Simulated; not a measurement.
Take a crystal in which Ga has been replaced by Al on all its sites, with the cell rescaled by a rough guess (in some cases also distorted within its space group) and nothing relaxed:

```yaml
crystal:
  lattice:
    - [3.23308, 0.00000, 0.00000]
    - [-1.61654, 2.79993, 0.00000]
    - [0.00000, 0.00000, 8.92148]
  atoms:
    - { symbol: Mg, position: [0.00000, 0.00000, 0.50000] }
    - { symbol: Al, position: [0.00000, 0.00000, 0.00000] }
    - { symbol: Al, position: [0.66667, 0.33333, 0.75686] }
    - { symbol: Al, position: [0.66667, 0.33333, 0.24314] }
```

These are results of DFT PBEsol, scalar-relativistic, plane waves, PAW, not measurements.

Cutoff 420 eV; k points 15×15×6 on the computed 4-atom cell (Γ-centred); Gaussian smearing, width 0.10 eV; no spin polarisation.

Q: Will this cell want to expand or contract, and how hard?

A: The pressure is -5.1 GPa (positive in compression), so the cell would contract.

Q: Is it a metal on this mesh?

A: Yes, a band crosses the Fermi level.

Q: What is its energy against the elements in their standard states?

A: +0.147 eV/atom at this unrelaxed geometry, with the elements in the same functional.

Time and hardware: 3 timed runs behind this took 0.42 to 16 s of wall time each, on 1 to 4 threads (processor not recorded). For example: PBEsol single point, 16 s on one thread. Launch command of the longest: `dft run input.yaml --threads 1 --pin off --max-ram 1331MiB --backend cpu --events-out ev --progress --plain --runs-dir out`. The program was a development build.
